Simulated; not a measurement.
# SbAs (R3m): a series of runs, part 2 of 2

The steps go on from the part before.

## (3) Relaxation of cell and atoms, PBEsol, target pressure 20 GPa, at which the enthalpy is minimised

File input.yaml:

```yaml
crystal:
  lattice:
    - [2.0327141219, 1.1735880455, 3.7165943]
    - [-2.0327141219, 1.1735880455, 3.7165943]
    - [0.0, -2.3471760909, 3.7165943]
  atoms:
    - { symbol: Sb, position: [0.77090159, 0.77090159, 0.77090159] }
    - { symbol: As, position: [0.22910041, 0.22910041, 0.22910041] }
kpoints:
  mp_grid: { grid: [8, 8, 8] }
scf:
  occupations: { method: fermi_dirac, width: 0.05 }
hamiltonian:
  xc: pbesol
  pseudopotentials: { kind: all_electron, lapw: { basis_error: 0.001 } }
output:
  forces: true
  stress: true
relax:
  f_tol: 0.02
  max_steps: 60
  cell: { p_target: 20 }
```

Potentials or basis: all-electron LAPW, scalar-relativistic.

The run is started by

```sh
> dft run input.yaml --threads 1 --pin off --max-ram 3072MiB --backend cpu --events-out ev --progress --plain --runs-dir out
```

The program printed:

```text
Warning: RAYON_NUM_THREADS=1 ignored (pool sized by the plan → 1); use --threads N
The last accepted step is kept in <dir> (removed where the run ends without a failure and the disk answers)
LAPW: plane waves up to 8.448 Å⁻¹, error target 1.0e-3 eV per atom; small_component_spin mean_spin; As in spheres of 1.285 Å, 23 of its electrons in bands, Dirac shells []; Sb in spheres of 1.362 Å, 23 of its electrons in bands, Dirac shells [] (how accurate: hamiltonian.pseudopotentials.lapw.basis_error, Limitations)
Engine: dft, aarch64-unknown-linux-gnu
Pseudopotentials: kind: all_electron
Pseudopotential: Sb, LAPW, valence charge 23, lapw/all_electron/scalar/gaussian/Sb, Koelling and Harmon's equation, gaussian nucleus
Pseudopotential: As, LAPW, valence charge 23, lapw/all_electron/scalar/gaussian/As, Koelling and Harmon's equation, gaussian nucleus
Functional definition: PBEsol
  exchange = pbesol_x
  correlation = pbesol_c
Crystal: 2 atoms, lattice volume = 53.197 Å³
Basis set: ecut = 271.9273038642586 eV, 549 PW (Γ), exchange–correlation at level 2
Bands: 28, of which v1, the nominal top of the filled ones, is band 23 counted from 1 (22 counted from 0)
Symmetry: 6 space group operations
Space group: R3m (ITA 160), of the structure as read, at distance tolerance 3.8e-5 Å
k-points: 65 of 512 (time reversal used)
Non-local potential: Sb, projectors of the file, none
Non-local potential: As, projectors of the file, none
Initial density: superposition of atomic densities (chi_scale 0.1, normalization cell, long waves kept (reshape's long-wave potential 0.00 eV rms))
Initial wavefunctions: plane waves of lowest kinetic energy (no species holds an atomic orbital)
Functional: x = pbesol(κ = 0.804, μ = 0.12345679012345678), c = pbesol(β = 0.046)
iter 1 solved again at ethr=6.07e-4 eV; its pass at ethr=1.00e-1 eV (dr2=2.79e-1 eV) is discarded
SCF iter   1: F=—  HF=-237772.717042 eV  |F-HF|=—  |Δ(HF+E_count)|=         —  Δρ=1.90e-2  dr2=2.80e-1  ethr=6.07e-4  ⟨swp⟩=2.4  Hψ=11554  notcnv=0
preconditioner: auto → none  [insulator: Δε(μ)=0.179 eV  Ē_g=10.165 eV  σ=0.050 eV  W_gap=0.51  n_scr=14 (ndim 8)  ℏωp=16.1 eV  f_vac=0.023  D(μ)=0.18/eV (n_scr^D=0)  ε∞_Penn≈3.5]
SCF iter   2: F=—  HF=-237772.662049 eV  |F-HF|=—  |Δ(HF+E_count)|=   5.50e-2  Δρ=8.52e-3  dr2=4.55e-2  ethr=6.07e-4  ⟨swp⟩=2.1  Hψ=5474  notcnv=0
SCF iter   3: F=—  HF=-237772.647853 eV  |F-HF|=—  |Δ(HF+E_count)|=   1.42e-2  Δρ=4.52e-3  dr2=9.97e-3  ethr=9.89e-5  ⟨swp⟩=2.0  Hψ=5474  notcnv=0
iter 4 solved again at ethr=1.78e-6 eV; its pass at ethr=2.17e-5 eV (dr2=8.17e-4 eV) is discarded
[... 90 lines left out ...]
SCF 7 converged in 5 iterations: F = -237772.152207 eV  dr2 = 3.56e-8
relax step   7: F+E_penalty+E_count = -237772.15220698 eV  Δ(F+E_penalty+E_count) = -1.228e-2 eV  max|allowed force component| = 8.854e-4 eV/Å  Δτ_max = 0.0074 Å  P = +20.005 GPa  Ω = 39.863 Å³  (5 SCF iters, accepted)
iter 1 solved again at ethr=8.47e-11 eV; its pass at ethr=1.00e-1 eV (dr2=3.90e-8 eV) is discarded
SCF iter   1: F=—  HF=-237772.152235 eV  |F-HF|=—  |Δ(HF+E_count)|=         —  Δρ=1.08e-5  dr2=3.42e-8  ethr=8.47e-11  ⟨swp⟩=5.4  Hψ=14013  notcnv=0  reapply=44
preconditioner: auto → Kerker (q_TF=auto, 2.794 Å⁻¹)  [metal: Δε(μ)=0.060 eV  Ē_g=11.591 eV  σ=0.050 eV  W_gap=0.29  n_scr=14 (ndim 8)  ℏωp=18.6 eV  f_vac=0.008  D(μ)=0.77/eV (n_scr^D=0)]
SCF iter   2: F=-237772.152235 eV  HF=-237772.152235 eV  |F-HF|=1.11e-8  |Δ(HF+E_count)|=   1.90e-8  Δρ=7.04e-6  dr2=1.67e-8  ethr=7.43e-11  ⟨swp⟩=2.0  Hψ=5018  notcnv=0
SCF 8 converged in 2 iterations: F = -237772.152235 eV  dr2 = 1.67e-8
relax step   8: F+E_penalty+E_count = -237772.15223455 eV  Δ(F+E_penalty+E_count) = -2.757e-5 eV  max|allowed force component| = 8.738e-4 eV/Å  Δτ_max = 0.0000 Å  P = +20.005 GPa  Ω = 39.863 Å³  stress off target by 1.07e-2 GPa  SCF on the basis re-selected at this cell (its energy is not comparable with the rows above)  (2 SCF iters)
basis re-selected at this cell: Δ(F+E_penalty+E_count) = -2.757e-5 eV, ΔP = -0.000 GPa vs the last step (what re-selecting the basis moved, after the strain that the cell walked since its last selection, with what the two solves' SCF thresholds leave and, on support functions, any second-order correction that the steps lacked; it is no measure of the basis error at this ecutwfc). This SCF's stress stands 1.07e-2 GPa from its target on what of the cell is left free (relax.cell.stress_tol is 5.00e-2 GPa) and its largest allowed force component is 8.74e-4 eV/Å (relax.f_tol is 2.00e-2 eV/Å): within both
SCF converged after 2 iterations
Free energy (F): -237772.152235 eV
Harris-Foulkes:  -237772.152235 eV  (|F-HF|=1.11e-8)
Internal energy: -237772.145950 eV  (E = F + TS)
E sigma→0 (E₀):  -237772.149092 eV
Entropy (-TS):   -0.006285 eV (-3.142 meV/atom)
Fermi energy:    16.837054 eV
--- Per-component energies (eV) ---
  E_band       = -1964.631029
  E_kinetic    = 248636.753652
  E_xc         = -6808.520942
  E_electrostatic = -479600.378660  (all electrons and nuclei)
  E_smearing   = -0.006285  (= −TS)
  E_closure    = 0.000000  (closes the sum)
  E_atoms      = -237762.989091  (free atoms, spherical and without spin; not in F)
  Σ components = -237772.152235   (vs F -237772.152235, Δ=0.00e0)
  Basis errors (estimates in eV, not in F): energy 6.3e-4 per atom: plane waves 6.2e-4 (3.5e-4 summed), levels above the bands 4.6e-46, relativity 1.2e-8, radial functions 5.9e-6, core shells 6.2e-7; eigenvalues (radial functions only) 4.9e-7; not estimated: angular momenta, meshes, grids; target (lapw.basis_error) 1.0e-3; muffin-tin radii As 1.167 Å, Sb 1.237 Å
--- Forces (eV/Å), atoms counted from 1 ---
  atom   1  Sb     0.00000000     0.00000000     0.00086128
  atom   2  As    -0.00000000    -0.00000000    -0.00088629
  max |Σ_I F_I| component: 2.50e-5 eV/Å
--- Stress (GPa, compression-positive) ---
       20.001598      -0.000000      -0.000000
       -0.000000      20.001598       0.000000
       -0.000000       0.000000      20.010717
  P = ⅓ Tr σ = 20.0046 GPa (200.046 kbar)
--- Relaxed structure (7 steps of the walk, 7 accepted, 1 SCFs on fresh bases) ---
  F+E_penalty+E_count = -237772.15223455 eV   max|allowed force component| = 8.738e-4 eV/Å   (the final SCF, on the basis selected at the relaxed cell)
  cell:  # Å, volume = 39.8630 Å³
    - [1.8698320888472588, 1.0795480598501248, 3.2913475525964637]
    - [-1.8698320888472588, 1.0795480598501248, 3.2913475525964637]
    - [-1.2822322670852233e-33, -2.159096119655971, 3.291347552610987]
  atoms:
    - { symbol: Sb, position: [0.7499573708519757, 0.7499573708519757, 0.7499573708519757] }
    - { symbol: As, position: [0.25004462914802433, 0.25004462914802433, 0.2500446291480244] }
```

Run time: 3.2 min. Hardware: 1 thread of Arm Neoverse V2, shared host; peak memory 0.39 GiB.

Results:

* Free energy: -237772.1522 eV
* Relaxed volume: 19.93 Å³/atom
* Relaxed cell: a = 3.936 Å, b = 3.936 Å, c = 3.936 Å, α = 56.72°, β = 56.72°, γ = 56.72°
* Space group after relaxing (to 0.05 Å): R-3m (No. 166)
* Energy change on relaxing (the enthalpy is what falls): +247.1 meV/atom
* Ionic steps: 8
* Pressure after relaxing: 20.0 GPa

Step by step:
```
step  energy change (eV)  largest force (eV/Å)  volume (Å³)
   1              0.0000                0.0993        53.20
   2              0.0906                0.6583        45.97
   3              0.4127                0.6021        40.96
   4              0.4227                0.0018        40.57
   5              0.4507                0.0021        40.23
   6              0.5064                0.0153        39.77
   7              0.4941                0.0009        39.86
   8              0.4941                0.0009        39.86
```

Final structure:
```
CELL_PARAMETERS angstrom
1.86983 1.07955 3.29135
-1.86983 1.07955 3.29135
0.00000 -2.15910 3.29135
ATOMIC_POSITIONS crystal
Sb 0.74996 0.74996 0.74996
As 0.25004 0.25004 0.25004
```

Caveat: the volume moved by over 15 %.
